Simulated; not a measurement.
**Point defect: As on a Se site in WSe$_{2}$**

Computed with DFT PBE+D3(BJ), scalar-relativistic, plane waves, PAW. Settings: 420 eV cutoff, 2×2×2 k-mesh, shifted by half a step, Gaussian smearing of 0.01 eV, collinear spin in charge 0 alone.

Host crystal, relaxed:

```
W Se
1.0
     3.27901    0.00000    0.00000
    -1.63950    2.83971    0.00000
     0.00000    0.00000    7.00561
W Se
1 2
Direct
  0.00000 0.00000 0.00000
  0.33333 0.66667 0.24056
  0.33333 0.66667 0.75944
```

Supercell of 36 atoms, rows in host cell vectors: -2 0 -1; 2 2 -1; 0 -2 -1. Atoms relax at the host's cell from a start displaced at random by 0.05 Å near the defect, so other minima may exist. The cell is small, so energies carry finite-size errors of tenths of an eV. The host's Kohn–Sham gap is 1.25 eV. Atoms are taken from and returned to the elements' standard states. Charged cells are corrected for image charges with the computed static dielectric tensor (mean 11.2) and aligned with the host's potential at far atoms (alignment terms reach 0.15 eV; the program doubts the alignment in some charges, where it is up to 0.15 eV). No band-filling term is added, and the Fermi level counts from the host's valence band top.

Spin-orbit coupling is left out, which matters for the bands and energies of heavy elements. Starting moments were lost in some runs.

Defect: As on a Se site set at (0.333, 0.667, 0.241) of the host cell. Before relaxation its nearest neighbours are 3 W at 2.54 Å.

```tsv
charge	E_f at the valence band top (eV)	over the neutral state (eV)	moment (μB)	largest move (Å)	atoms near the site
+1	1.90	0.28	0.00	0.03	3 W at 2.54 Å
0	1.62	0.00	0.00	0.07	3 W at 2.56 Å
-1	1.80	0.18	0.00	0.05	3 W at 2.56 Å
```

Among the charges computed the stable one is 0 at the valence band top, changing to -1 at 0.18 eV. In charge +1 the extra carrier would gain by moving to a band edge of the host, so it isn't bound in the gap. In charge +1, 0 the cell has partly filled bands: a level of the defect may be part filled, the carrier may sit in the host's bands, or levels may cross between the k points, so transitions that involve it are doubtful.

Cost: 4 runs of about 38 core-minutes in all, on Intel Xeon 6975P-C (Granite Rapids) (shared hosts).